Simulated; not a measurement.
**NbIr (P4/mmm): from strained cells to moduli**

```xyz
2
Lattice="2.8402 0.0000 0.0000 0.0000 2.8402 0.0000 0.0000 0.0000 3.8587" Properties=species:S:1:pos:R:3 pbc="T T T"
Nb    1.4201    1.4201    1.9293
Ir    0.0000    0.0000    0.0000
```

Level of theory, where no other is named: PBEsol, PAW on the program's default frozen-core files (fitted under PBE), scalar-relativistic. k mesh 16×16×12, Fermi-Dirac smearing of 0.100 eV, cutoff 420 eV. The cell was relaxed by PAW under this functional.

The cell is tetragonal and carries a residual pressure of 0.00 GPa at this level. Each strain component that symmetry leaves independent is applied at ±0.005 and ±0.01, the ions relax wherever a strain frees them, and the stress (tension positive, GPa) is read. Shears are engineering strains, γ = 2ε.

```
strain    size      σxx      σyy      σzz      σyz     σxz      σxy
    xx   -0.01  -4.8753  -1.4589  -2.1918   0.0000  0.0000   0.0000
    xx  -0.005  -2.3832  -0.7253  -1.0817   0.0000  0.0000   0.0000
    xx  +0.005   2.2713   0.7110   1.0520   0.0000  0.0000   0.0000
    xx   +0.01   4.4383   1.4131   2.0797   0.0000  0.0000   0.0000
    zz   -0.01  -2.1943  -2.1943  -4.7809   0.0000  0.0000   0.0000
    zz  -0.005  -1.0826  -1.0826  -2.3494   0.0000  0.0000   0.0000
    zz  +0.005   1.0514   1.0514   2.2623   0.0000  0.0000   0.0000
    zz   +0.01   2.0792   2.0792   4.4422   0.0000  0.0000   0.0000
    yz   -0.01  -0.0362  -0.0184  -0.0442  -1.4878  0.0000   0.0000
    yz  -0.005  -0.0104  -0.0060  -0.0120  -0.7442  0.0000   0.0000
    yz  +0.005  -0.0104  -0.0060  -0.0120   0.7442  0.0000   0.0000
    yz   +0.01  -0.0362  -0.0184  -0.0442   1.4878  0.0000   0.0000
    xy   -0.01  -0.0055  -0.0055  -0.0343   0.0000  0.0000  -0.5439
    xy  -0.005  -0.0027  -0.0027  -0.0094   0.0000  0.0000  -0.2718
    xy  +0.005  -0.0027  -0.0027  -0.0094   0.0000  0.0000   0.2718
    xy   +0.01  -0.0055  -0.0055  -0.0343   0.0000  0.0000   0.5439
```

The slope is [8(σ(+δ) − σ(−δ)) − (σ(+2δ) − σ(−2δ))]/(12δ), and the program imposes the crystal's symmetry on the matrix.

Q: What are the independent elastic constants?

A: C11 = 465.4, C12 = 143.6, C13 = 213.3, C33 = 461.2, C44 = 148.9, C66 = 54.3 GPa.

Q: Is the crystal stable against homogeneous strain?

A: The least eigenvalue of the 6×6 matrix is 54.3 GPa, so yes.

Q: What moduli does a random aggregate of grains have?

A: Voigt and Reuss bounds: B from 280.0 to 281.4 and G from 106.5 to 125.2 GPa; their means are B = 280.7 and G = 115.8 GPa. Then E = 9BG/(3B + G) = 305.5 GPa, ν = (3B − 2G)/(6B + 2G) = 0.319 and B/G = 2.42, on the ductile side of Pugh's 1.75 (a rule of thumb).

Q: With the density of 15.210 g/cm³, how fast does sound travel, and what Debye temperature follows?

A: 

```tsv
direction	slow (m/s)	middle (m/s)	fast (m/s)
x	1890	3128	5531
y	1890	3128	5531
z	3128	3128	5506
```

The mean of v⁻³ over directions and branches gives v_m = 3067 m/s and θ_D = (ħ/k_B) v_m (6π²n)^(1/3) = 366 K, n being atoms per volume. Young's modulus spans 172 to 388 GPa over directions, and the universal anisotropy index is 0.88.

Q: How do the constants change if the ions are clamped to the homogeneous strain?

A: None moves by more than 0.3 GPa: by symmetry a homogeneous strain puts no force on these sites.

Q: What happens at 2 GPa (cell relaxed there)?

A: The volume falls to 0.9930 of its value, and C11 = 479.1, C12 = 148.3, C13 = 221.2, C33 = 472.7, C44 = 153.2, C66 = 55.4 GPa (slopes of the stress), in this structure whether or not another phase takes over.

Known limits: frozen-core PAW files fitted under PBE, their cores solved anew for the functional of the run; responses of metals move with mesh and smearing; no spin-orbit coupling on heavy atoms.

Run times: 3 timed runs behind this (PBEsol elastic-constant; inputs of 2 atoms) needed 2.3 min of wall time each, on one thread of Intel Xeon Platinum 8559C (Emerald Rapids). Launch command: `dft run input.yaml --threads 1 --pin off --max-ram 2560MiB --backend cpu --events-out ev --progress --plain --runs-dir out`. The hosts were shared, and the program was a development build.
